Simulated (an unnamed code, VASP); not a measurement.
## Sn24HO48 (start site: H_i (bond centre, by O)): VASP beside the unnamed code

Wanted: the spread between two codes on one cell, functional and k mesh. The cell is taken from a series of runs on this material, whose earlier steps may have relaxed, scaled, displaced or heated it; both programs get it as it stands.

Method: plane waves, with VASP 6.6.1 beside it; PBEsol, in the unnamed code.

**1. The structure**

The cell holds 73 atoms: 24 Sn, 48 O and 1 H. Cell: a = 9.516 Å, b = 9.516 Å, c = 9.602 Å, α = 90.0°, β = 90.0°, γ = 90.0°. It derives from SnO2 (SnO2 (P4_2/mnm)). Nearest the centre at fractional (0.326, 0.674, 0.500): O42 at 1.00 Å, Sn9 at 1.20 Å, H73 at 1.48 Å, O44 at 2.29 Å, O48 at 2.29 Å, O43 at 2.30 Å, O47 at 2.31 Å, Sn22 at 2.92 Å. The cell carries charge +1.

Structure file:

```cif
data_structure
_symmetry_space_group_name_H-M 'P 1'
_symmetry_Int_Tables_number 1
_cell_length_a 9.5155
_cell_length_b 9.5155
_cell_length_c 9.6020
_cell_angle_alpha 90.000
_cell_angle_beta 90.000
_cell_angle_gamma 90.000
_cell_volume 869.42
loop_
_atom_site_label
_atom_site_type_symbol
_atom_site_fract_x
_atom_site_fract_y
_atom_site_fract_z
_atom_site_occupancy
Sn1 Sn 0.24784 0.25050 0.16658 1
Sn2 Sn 0.00001 0.99772 0.00027 1
Sn3 Sn 0.24761 0.24942 0.50026 1
Sn4 Sn 0.99557 0.00372 0.33194 1
Sn5 Sn 0.24784 0.25051 0.83394 1
Sn6 Sn 0.99558 0.00373 0.66860 1
Sn7 Sn 0.24780 0.74910 0.16731 1
Sn8 Sn 0.99693 0.49985 0.00027 1
Sn9 Sn 0.23260 0.75745 0.50027 1
Sn10 Sn 0.99720 0.49753 0.33316 1
Sn11 Sn 0.24781 0.74912 0.83322 1
Sn12 Sn 0.99722 0.49753 0.66738 1
Sn13 Sn 0.74854 0.24737 0.16590 1
Sn14 Sn 0.49688 0.99931 0.00026 1
Sn15 Sn 0.74677 0.24902 0.50027 1
Sn16 Sn 0.49644 0.99912 0.33338 1
Sn17 Sn 0.74853 0.24738 0.83463 1
Sn18 Sn 0.49646 0.99912 0.66715 1
Sn19 Sn 0.74752 0.74988 0.16670 1
Sn20 Sn 0.49666 0.50130 0.00027 1
Sn21 Sn 0.75463 0.75087 0.50027 1
Sn22 Sn 0.50442 0.49351 0.32770 1
Sn23 Sn 0.74754 0.74990 0.83386 1
Sn24 Sn 0.50443 0.49353 0.67282 1
O25 O 0.09428 0.40217 0.16687 1
O26 O 0.40095 0.09797 0.16737 1
O27 O 0.15191 0.15183 0.00026 1
O28 O 0.34417 0.34861 0.00025 1
O29 O 0.09360 0.40093 0.50026 1
O30 O 0.40190 0.09768 0.50027 1
O31 O 0.15188 0.15328 0.33340 1
O32 O 0.34379 0.35195 0.33550 1
O33 O 0.09427 0.40217 0.83368 1
O34 O 0.40096 0.09800 0.83315 1
O35 O 0.15189 0.15329 0.66715 1
O36 O 0.34378 0.35200 0.66499 1
O37 O 0.09418 0.90155 0.16856 1
O38 O 0.40306 0.59725 0.16890 1
O39 O 0.15223 0.65121 0.00027 1
O40 O 0.34407 0.84627 0.00026 1
O41 O 0.08671 0.90681 0.50027 1
O42 O 0.41561 0.61872 0.50027 1
O43 O 0.15241 0.64966 0.33507 1
O44 O 0.34082 0.84750 0.33606 1
O45 O 0.09417 0.90154 0.83199 1
O46 O 0.40305 0.59723 0.83164 1
O47 O 0.15243 0.64966 0.66549 1
O48 O 0.34080 0.84753 0.66446 1
O49 O 0.59568 0.39942 0.16292 1
O50 O 0.90182 0.09731 0.16525 1
O51 O 0.65170 0.14959 0.00028 1
O52 O 0.84493 0.34622 0.00026 1
O53 O 0.59119 0.40236 0.50026 1
O54 O 0.90009 0.09910 0.50027 1
O55 O 0.65051 0.15110 0.33398 1
O56 O 0.84135 0.34768 0.33350 1
O57 O 0.59567 0.39944 0.83760 1
O58 O 0.90182 0.09732 0.83529 1
O59 O 0.65051 0.15112 0.66657 1
O60 O 0.84134 0.34771 0.66701 1
O61 O 0.59223 0.90060 0.16759 1
O62 O 0.90121 0.59748 0.16762 1
O63 O 0.65106 0.65190 0.00028 1
O64 O 0.84423 0.84732 0.00028 1
O65 O 0.58679 0.89106 0.50025 1
O66 O 0.90402 0.59764 0.50028 1
O67 O 0.65216 0.65064 0.33541 1
O68 O 0.84350 0.84930 0.33278 1
O69 O 0.59225 0.90061 0.83295 1
O70 O 0.90121 0.59748 0.83290 1
O71 O 0.65219 0.65064 0.66517 1
O72 O 0.84354 0.84927 0.66774 1
H73 H 0.48035 0.69953 0.50020 1
```

**2. VASP: single point, PBEsol, pair 1**

A single point takes one fixed geometry, so differences don't come from the geometry; what else differs is listed under the comparison.

Lines of VASP's logs that name or quote its potential files are left out.

INCAR reads:

```
SYSTEM = Sn24HO48
PREC = Accurate
ENCUT = 520
EDIFF = 1E-06
NELM = 120
ISMEAR = -1
SIGMA = 0.01
LREAL = Auto
ALGO = Normal
GGA = PS
NELECT = 624
NBANDS = 368
LORBIT = 11
LWAVE = .FALSE.
LCHARG = .FALSE.
ISIF = 2
ISYM = 0
LASPH = .TRUE.
GGA_COMPAT = .FALSE.
EFERMI = MIDGAP
NCORE = 2
```

POSCAR reads:

```
Sn24HO48
1.0
    9.5155030731      0.0000000000      0.0000000000
    0.0000000000      9.5155030731      0.0000000000
    0.0000000000      0.0000000000      9.6020443945
Sn O H
24 48 1
Direct
    0.2478351861      0.2504980843      0.1665818806
    0.0000094252      0.9977207129      0.0002709695
    0.2476108271      0.2494209443      0.5002592668
    0.9955743229      0.0037249550      0.3319422086
    0.2478374862      0.2505139559      0.8339390800
    0.9955823770      0.0037332356      0.6686029047
    0.2478038860      0.7491029043      0.1673123006
    0.9969348074      0.4998524174      0.0002672477
    0.2326002523      0.7574476904      0.5002656087
    0.9972047850      0.4975302732      0.3331553555
    0.2478137438      0.7491219946      0.8332234369
    0.9972232353      0.4975346622      0.6673759793
    0.7485361083      0.2473707449      0.1659029586
    0.4968772199      0.9993063171      0.0002637769
    0.7467744989      0.2490164011      0.5002685141
    0.4964440445      0.9991152912      0.3333793801
    0.7485312202      0.2473823716      0.8346263470
    0.4964601990      0.9991217153      0.6671523623
    0.7475197188      0.7498830590      0.1666991854
    0.4966606463      0.5013013641      0.0002691038
    0.7546335695      0.7508728230      0.5002662587
    0.5044173638      0.4935068176      0.3277032450
    0.7475416933      0.7498967847      0.8338558882
    0.5044339153      0.4935293039      0.6728209619
    0.0942810142      0.4021677951      0.1668655943
    0.4009494075      0.0979690669      0.1673729599
    0.1519077639      0.1518327592      0.0002646558
    0.3441711881      0.3486052634      0.0002513612
    0.0935984245      0.4009290391      0.5002587603
    0.4019019169      0.0976824522      0.5002737643
    0.1518813879      0.1532780539      0.3333958105
    0.3437911053      0.3519504693      0.3354954199
    0.0942724808      0.4021713666      0.8336766412
    0.4009596935      0.0980011546      0.8331515016
    0.1518932359      0.1532883281      0.6671482284
    0.3437839916      0.3519968294      0.6649878373
    0.0941805936      0.9015452251      0.1685602446
    0.4030614785      0.5972497084      0.1689025611
    0.1522287000      0.6512107228      0.0002724005
    0.3440739096      0.8462721002      0.0002619618
    0.0867109648      0.9068143070      0.5002713094
    0.4156050003      0.6187160967      0.5002700914
    0.1524111604      0.6496615573      0.3350675289
    0.3408175325      0.8474957206      0.3360556438
    0.0941650427      0.9015393053      0.8319856464
    0.4030468926      0.5972331655      0.8316360682
    0.1524347765      0.6496585049      0.6654880252
    0.3408019239      0.8475316517      0.6644564575
    0.5956756960      0.3994233859      0.1629185610
    0.9018194471      0.0973061476      0.1652509672
    0.6516981238      0.1495928341      0.0002776334
    0.8449317133      0.3462169175      0.0002562382
    0.5911905951      0.4023619649      0.5002647246
    0.9000876404      0.0990959132      0.5002706939
    0.6505097606      0.1510975019      0.3339827643
    0.8413493354      0.3476835036      0.3335016008
    0.5956687898      0.3994448457      0.8376001898
    0.9018195538      0.0973195309      0.8352936759
    0.6505076603      0.1511163184      0.6665711562
    0.8413403923      0.3477099780      0.6670085894
    0.5922340715      0.9006009875      0.1675872626
    0.9012062830      0.5974782225      0.1676221576
    0.6510609675      0.6519037117      0.0002763459
    0.8442326626      0.8473211904      0.0002794611
    0.5867935503      0.8910623150      0.5002503325
    0.9040152003      0.5976381885      0.5002769220
    0.6521573403      0.6506418096      0.3354137339
    0.8434988279      0.8492955487      0.3327817308
    0.5922542033      0.9006098885      0.8329466547
    0.9012140548      0.5974819286      0.8329020757
    0.6521923550      0.6506369458      0.6651713020
    0.8435351293      0.8492736138      0.6677426900
    0.4803517855      0.6995285562      0.5001955858
```

KPOINTS reads:

```
Points of the shifted mesh
1
Reciprocal
 0.2500000000  0.2500000000  0.2500000000 1
```

The projector-augmented-wave data sets are Sn_d, O and H (PBE family, release 64).

The run is started by

```
> mpirun -np 8 vasp_std
```

Numbers of over 12 decimals in the logs are rounded to 6 here.

The log of the run:

```text
[banner, memory and clock lines left out]
running    8 mpi-ranks, on    1 nodes
[...]
|                                                                             |
|               ----> ADVICE to this user running VASP <----                  |
|                                                                             |
|     You enforced a specific xc type in the INCAR file but a different       |
|     [... a line on the potential file left out ...]
|     I HOPE YOU KNOW WHAT YOU ARE DOING!                                     |
|                                                                             |

 LDA part: xc-table for (Slater+PW92), standard interpolation
 POSCAR, INCAR and KPOINTS ok, starting setup
[...]
entering main loop
       N       E                     dE             d eps       ncg     rms          rms(c)
DAV:   1     0.138726443681E+05    0.13873E+05   -0.23188E+05   736   0.270E+03
DAV:   2     0.293521758705E+04   -0.10937E+05   -0.10474E+05   736   0.848E+02
DAV:   3    -0.124668801464E+03   -0.30599E+04   -0.28868E+04   768   0.345E+02
DAV:   4    -0.531819116676E+03   -0.40715E+03   -0.39782E+03   864   0.133E+02
DAV:   5    -0.551069726944E+03   -0.19251E+02   -0.19004E+02   880   0.286E+01BRMIX: very serious problems
 the old and the new charge density differ
 old charge density:   625.00000 new  624.00000
    0.506E+01
DAV:   6    -0.486160387063E+03    0.64909E+02   -0.23482E+02  1136   0.695E+01    0.192E+01
DAV:   7    -0.487587176439E+03   -0.14268E+01   -0.28918E+01   808   0.940E+00    0.115E+01
DAV:   8    -0.487228447423E+03    0.35873E+00   -0.46628E+00  1000   0.680E+00    0.313E+00
DAV:   9    -0.486959582050E+03    0.26887E+00   -0.15544E+00  1032   0.537E+00    0.577E-01
[...]
DAV:  15    -0.486970356500E+03    0.38330E-07   -0.30971E-05   960   0.229E-02    0.108E-02
DAV:  16    -0.486970354840E+03    0.16595E-05   -0.10822E-05   832   0.119E-02    0.458E-03
DAV:  17    -0.486970355174E+03   -0.33302E-06   -0.24023E-06   504   0.494E-03
   1 F= -.48697036E+03 E0= -.48697036E+03  d E =0.000000E+00
```

Parts of OUTCAR (step 2):

```text
  FREE ENERGIE OF THE ION-ELECTRON SYSTEM (eV)
  ---------------------------------------------------
  free  energy   TOTEN  =      -486.9703551735 eV

  energy  without entropy=     -486.9703551735  energy(sigma->0) =     -486.97035517
```

The cell is charged against a uniform background.

The run ends at a pressure of 0.60 GPa, with forces up to 0.83 eV/Å.

**3. The unnamed code: single point, PBEsol, pair 1**

The unnamed code runs on its PAW soft_1 files.

The same cell, functional, mesh and smearing now go to the unnamed code.

input.yaml reads:

```yaml
crystal:
  checkpoint: "../qp1.relax.run"
  host: checkpoint
total_charge: 1
basis:
  ecutwfc: 420
  xc_grid: 2
hamiltonian:
  xc: pbesol
  pseudopotentials: { kind: paw, paw: { folder: soft_1 }, xc_functional: pbe }
kpoints:
  mp_grid: { grid: [1, 1, 1], shift: [0.25, 0.25, 0.25] }
scf:
  occupations: { method: fermi_dirac, width: 0.01 }
  max_iter: 60
output:
  forces: true
  eigenvalues: true
  charged_corrections:
    epsilon: [4.6, 4.6, 4.91]
    static_epsilon: [13.48, 13.48, 10.42]
    defect_position: [0.326493, 0.673507, 0.5]
checkpoint:
  write: "../qp1.pbesol.run"
  compress: false
  write_wavefunctions: false
  write_every: 100000
```

The run is started by

```
> dft run input.yaml --threads 8 --pin off --max-ram 15073MiB --backend cpu --events-out ev --progress --plain --runs-dir out
```

The log of the run:

```text
crystal.checkpoint: the structure is that of <dir>, a `relax` run, at its step 14: its result, under r2scan at a charge of 1 e; 73 atoms read, 0 with a starting moment; this deck's functional is pbesol; no density is read with it (checkpoint.read); crystal.structure_sha256 for this input is
Engine: dft, aarch64-unknown-linux-gnu
Pseudopotentials: kind: paw
Pseudopotential: Sn, paw, valence charge 14, recommended cutoff 420 eV (normal), soft_1/Sn.paw
Pseudopotential: O, paw, valence charge 6, recommended cutoff 420 eV (normal), soft_1/O.paw
Pseudopotential: H, paw, valence charge 1, recommended cutoff 420 eV (normal), soft_1/H.paw
Functional definition: PBEsol
  exchange = pbesol_x
  correlation = pbesol_c
Crystal: 73 atoms, lattice volume = 869.415 Å³
Basis set: ecut = 420 eV, 16953 PW (Γ), exchange–correlation on 128×128×144 points (8 copies of the dense FFT grid, shifted against one another)
Bands: 385, of which v1, the nominal top of the filled ones, is band 312 counted from 1 (311 counted from 0)
Symmetry: 1 space group operations
Space group: P1 (ITA 1), of the structure as read, at distance tolerance 9.5e-5 Å
k-points: 1
Non-local potential: Sn, projectors of the file, l = 0: 2, l = 1: 2, l = 2: 2, l = 3: 1
Non-local potential: O, projectors of the file, l = 0: 2, l = 1: 2, l = 2: 1
Non-local potential: H, projectors of the file, l = 0: 2, l = 1: 1
PAW form: soft (Blöchl's): semilocal exchange-correlation on the pseudo side does not see the compensation charge
PAW frozen core: Sn, regenerated for the run's functional, and the local potential with it (the file was generated under x = pbe(κ = 0.804, μ = 0.219515), c = pbe(β = 0.066725))
PAW frozen core: O, regenerated for the run's functional, and the local potential with it (the file was generated under x = pbe(κ = 0.804, μ = 0.219515), c = pbe(β = 0.066725))
PAW one-centre angular grid: Sn, 590 points (default); XC on 64 Gauss nodes
PAW one-centre angular grid: O, 110 points (default); XC on 64 Gauss nodes
PAW one-centre angular grid: H, 110 points (default); XC on 64 Gauss nodes
Initial density: superposition of atomic densities (chi_scale 0.1, normalization cell, long waves kept (reshape's long-wave potential 0.04 eV rms))
Initial wavefunctions: pseudopotential atomic-orbital guess
Functional: x = pbesol(κ = 0.804, μ = 0.123457), c = pbesol(β = 0.046)
SCF iter   1: F=—  HF=-169754.044198 eV  |F-HF|=—  |Δ(HF+E_count)|=         —  Δρ=7.29e-2  dr2=3.50e1  ethr=3.10e-3  ⟨swp⟩=5.0  Hψ=1392  notcnv=0  defer=46
preconditioner: auto → Resta (q_TF=auto, 2.582 Å⁻¹)  ε∞=3.5  [insulator: Δε(μ)=2.601 eV  Ē_g=19.994 eV  σ=0.010 eV  W_gap=1.00  n_scr=250 (ndim 8)  ℏωp=31.5 eV  f_vac=0.000  D(μ)=0.00/eV (n_scr^D=0)  ε∞_Penn≈3.5]
SCF iter   2: F=—  HF=-169747.342034 eV  |F-HF|=—  |Δ(HF+E_count)|=    6.70e0  Δρ=3.69e-2  dr2=9.01e0  ethr=3.10e-3  ⟨swp⟩=3.0  Hψ=759  notcnv=0  defer=69
SCF iter   3: F=—  HF=-169745.489192 eV  |F-HF|=—  |Δ(HF+E_count)|=    1.85e0  Δρ=5.40e-3  dr2=2.36e-1  ethr=1.44e-3  ⟨swp⟩=2.0  Hψ=464  notcnv=0  defer=69
SCF iter   4: F=—  HF=-169745.523273 eV  |F-HF|=—  |Δ(HF+E_count)|=   3.41e-2  Δρ=1.08e-3  dr2=7.72e-3  ethr=3.78e-5  ⟨swp⟩=2.0  Hψ=590  notcnv=0  defer=45
automatic band count: iteration 4 solves 361 bands in place of 385: the levels show a gap, and the empty bands left out lie too high to hold charge; the band table lists the bands solved (type scf.n_extra_bands for more)
SCF iter   5: F=—  HF=-169745.530532 eV  |F-HF|=—  |Δ(HF+E_count)|=   7.26e-3  Δρ=1.42e-4  dr2=2.13e-4  ethr=1.24e-6  ⟨swp⟩=2.0  Hψ=632  notcnv=0  defer=45
SCF iter   6: F=—  HF=-169745.530640 eV  |F-HF|=—  |Δ(HF+E_count)|=   1.08e-4  Δρ=4.55e-5  dr2=1.67e-5  ethr=3.41e-8  ⟨swp⟩=2.0  Hψ=511  notcnv=0  defer=45
SCF iter   7: F=—  HF=-169745.532051 eV  |F-HF|=—  |Δ(HF+E_count)|=   1.41e-3  Δρ=1.35e-5  dr2=1.51e-6  ethr=2.67e-9  ⟨swp⟩=2.0  Hψ=628  notcnv=0  defer=45
SCF iter   8: F=-169745.532052 eV  HF=-169745.532052 eV  |F-HF|=2.36e-8  |Δ(HF+E_count)|=   5.45e-7  Δρ=3.02e-6  dr2=7.05e-8  ethr=1.60e-11  ⟨swp⟩=14.0  Hψ=1992  notcnv=0
SCF 1 converged in 8 iterations: F = -169745.532052 eV  dr2 = 7.05e-8
  greatest PAW one-centre occupation: 0.997 electrons in one spin orbital (limit 2), on the Sn atom at site 13 (counted from 0), in its partial waves of l = 2
SCF converged after 8 iterations
Free energy (F): -169745.532052 eV
Harris-Foulkes:  -169745.532052 eV  (|F-HF|=2.36e-8)
Internal energy: -169745.532052 eV  (E = F + TS)
E sigma→0 (E₀):  -169745.532052 eV
Fermi energy:    10.237350 eV
--- Per-component energies (eV) ---
  E_band       = -1531.371445
  E_kinetic    = 12196.302366
  E_local      = -38168.332454  (includes V_loc(G=0)·N_el)
  E_nonlocal   = 6072.507978
  E_hartree    = 17317.204082
  E_xc         = -6364.929407
  E_vxc        = -6267.028247  (∫ρ·V_xc dr)
  E_paw        = -110754.107827  (= ΣΔE_a)
  E_vpaw       = -9999.278267  (= ΣTr[D̂ρ^β])
  E_aug_tail   = 0.046008  (compensation charges beyond the density's cutoff)
  E_ewald      = -50052.752767
  E_core_change = 8.529969  (= ΣΔE_core)
  E_smearing   = -0.000000  (= −TS)
  E_closure    = -0.000000  (closes the sum)
  E_deformation_potential = 17.693932  (in the stress; not in F)
  Σ components = -169745.532052   (vs F -169745.532052, Δ=0.00e0)
--- Forces (eV/Å), atoms counted from 1 ---
  atom   1  Sn     0.01470193     0.00781008     0.01536322
  atom   2  Sn     0.01827253    -0.01598420     0.00018061
  atom   3  O     -0.02291325     0.02042916    -0.00788775
  atom   4  O      0.02343847    -0.02051626    -0.00713440
  atom   5  O      0.01761203     0.01715382    -0.00115681
  atom   6  O     -0.02200004    -0.02210369     0.00087544
  atom   7  Sn     0.01122673    -0.00092803    -0.00052309
  atom   8  Sn     0.00092483     0.00462526    -0.00370331
  atom   9  O     -0.02251509     0.01800496     0.00083540
  atom  10  O      0.03024995    -0.02024176    -0.00082280
  atom  11  O      0.01837623     0.00973025    -0.00024720
  atom  12  O     -0.04688116    -0.02834700    -0.00725028
  atom  13  Sn     0.01476183     0.00699835    -0.01437685
  atom  14  Sn     0.00136654     0.00497542     0.00346423
  atom  15  O     -0.02254800     0.02069636     0.00678305
  atom  16  O      0.02362993    -0.02011269     0.00722461
  atom  17  O      0.01739711     0.00958131    -0.00142336
  atom  18  O     -0.04766351    -0.02597531     0.00870148
  atom  19  Sn    -0.00500042    -0.00758092     0.01189127
  atom  20  Sn    -0.00275939     0.00735193     0.00019313
  atom  21  O     -0.02631529     0.02433245     0.00432200
  atom  22  O      0.01487621    -0.00292021     0.00223439
  atom  23  O      0.02209962     0.01527370    -0.00159627
  atom  24  O     -0.01685508    -0.01826110     0.00147833
[...]
atom  66  O     -0.01885153    -0.00915551    -0.01147551
  atom  67  Sn    -0.00069951    -0.00622700    -0.00763545
  atom  68  Sn    -0.01228854     0.01162937    -0.04790989
  atom  69  O     -0.02157224     0.01054784     0.00070182
  atom  70  O      0.02210288    -0.01538855     0.00453944
  atom  71  O      0.00659214     0.04265357    -0.01381342
  atom  72  O     -0.02007275    -0.00893408     0.01332928
  atom  73  H      0.45544229     0.53209038    -0.00151286
  max |Σ_I F_I| component: 1.11e-5 eV/Å
--- Charged-cell corrections in eV (Makov–Payne, q = +1.000 e, ε = [4.600, 4.600, 4.910] of the electrons, [13.480, 13.480, 10.420] with the ions) ---
  F (periodic)     = -169745.532052  (uncorrected; the corrections below are reported, never added to it)
  E_corr1          = +0.455202  (monopole, q²α_M/2ε̄L, of the cell on which ε is isotropic)
  F Makov-Payne    = n/a  (the rows are of the electrons' constant alone; dft place-levels tells what screens the charge)
  no potential alignment in this run, which stands beside a crystal: run the host's input off dft write-host-input, and read the two finished runs by dft place-levels (neither reads a slab, a wire or a sheet, whose cell leaves a vacuum)
--- Band table (eV) ---
  k-point 0: bands = [... 308 lower, 8.7458, 8.7720, 8.7852, 9.0893, 11.3854, 12.8435, 12.8980, 13.0768, ... 45 higher]
```

Elapsed: 24 s, on 8 threads of Arm Neoverse N1, shared host; peak memory 1.9 GiB.

Reading the cycles: dr2 is the Hartree energy of the density residual (eV), the measure of convergence; HF is the Harris–Foulkes estimate of the energy, which meets the free energy F at convergence.

**4. Differences**

Known differences besides the potentials themselves: the cutoff is 420 eV in the unnamed code and 520 eV in VASP (PREC = Accurate, projectors in real space); the unnamed code makes its cores anew for this functional, VASP keeps those of its PBE data sets. Total energies have different zeros and are not compared.

The two programs side by side:

| quantity | unnamed code | VASP | difference |
| --- | --- | --- | --- |
| gap on the k mesh (eV) | 2.296 | 2.292 | +0.005 |

Forces on 8 of the 73 atoms, those with the largest forces and the largest differences (eV/Å; atoms numbered as in POSCAR):

| atom | unnamed code x, y, z | VASP x, y, z |
| --- | --- | --- |
| Sn22 | -0.015, 0.007, 0.049 | -0.024, 0.011, 0.061 |
| Sn24 | -0.012, 0.012, -0.048 | -0.021, 0.015, -0.065 |
| O32 | -0.047, -0.028, -0.007 | -0.042, -0.020, -0.004 |
| O41 | -0.051, 0.046, -0.001 | -0.051, 0.046, 0.001 |
| O42 | -0.356, -0.464, 0.003 | -0.408, -0.535, 0.002 |
| O57 | -0.007, 0.001, 0.034 | 0.013, -0.021, 0.047 |
| O65 | -0.073, -0.053, 0.000 | -0.069, -0.073, 0.000 |
| H73 | 0.455, 0.532, -0.002 | 0.534, 0.634, -0.001 |

The forces differ by 15 meV/Å r.m.s., which is 20.4 % of the r.m.s. force of 0.074 eV/Å (both taken over all components). A gap on the mesh is an upper bound, since the band edges may lie between its points. The cell carries a charge of +1 e against a uniform background, so its pressure also hangs on how the neutralising background is counted, and in a defect's cell a gap may be the spacing between its levels.

(Part 1 of 2 ends here.)

[Lines on the potential files, build, host, timing and source positions are cut from VASP's logs without a mark.]

[Logs are printed without paths, hosts, clocks, repeated set-up lines and the standing remarks that a program may print on its own settings, such as how far it seeks lower states.]

[Hosts, paths, dates, database ids (printed as entryN), source tags and the programs' standing remarks are cut or masked in the printed files.]

[VASP runs that did not converge can be left out without a line of their own.]
